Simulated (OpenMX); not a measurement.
CuO under changes of volume

One of the cells (9.482 Å³/atom); the others are scaled copies at fixed shape and fractional positions:

```
Cu O
1.0
     0.00000    2.11656    2.11656
     2.11656    0.00000    2.11656
     2.11656    2.11656    0.00000
Cu O
1 1
Direct
  0.02950 0.02810 0.90803
  0.47050 0.47190 0.59197
```

The cell comes from a database or a generator and needn't be the stable form of this composition.

| Quantity | Value |
| --- | --- |
| Program | OpenMX 3.8.5 |
| Functional | LDA |
| Potentials or basis | OpenMX 2013 LDA set, Cu6.0H-s3p2d2, O6.0-s2p2d1, fixed grid of 32 × 32 × 32 points |
| k mesh | 11 × 11 × 11 |
| Occupations | fermi-dirac, width 0.05 eV |
| Spin | no spin polarisation |

```csv
volume (Å³/atom),energy over the lowest point (meV/atom),largest force (eV/Å)
8.913,46.43,1.510
9.103,26.03,1.328
9.292,12.03,1.154
9.482,3.52,1.022
9.671,0.00,0.873
9.861,1.14,0.726
10.051,?,?
```

What does the run at 10.051 Å³/atom give?

Energy over the lowest point 6.36 meV/atom; largest force 0.609 eV/Å.

Worked out: A Birch-Murnaghan fit of order 3 (a polynomial in V^(-2/3)) to the other rows has its minimum at 9.72 Å³/atom with B0 = V·E''(V) = 192 GPa and B' = 4.3 at fixed shape and positions, which overstates the stiffness. It gives 6.32 meV/atom at 10.051 Å³/atom, against the run's 6.36.

Energies are extrapolated to zero smearing.

Caveats: the basis of atomic orbitals isn't converged, which shifts pressures, moduli and gaps; an odd number of electrons without spin polarisation forces a metal; a magnetic or distorted state may lie lower; the run has no spin polarisation.

Run times: 7 timed runs behind this (LDA single point; inputs of 2 atoms) took 68 to 78 s of wall time each (median 74 s), on one thread of Arm Neoverse V2. Launch command: `openmx CuO.dat -nt 1 > CuO.std`. The hosts were shared with other jobs, which can slow a run.
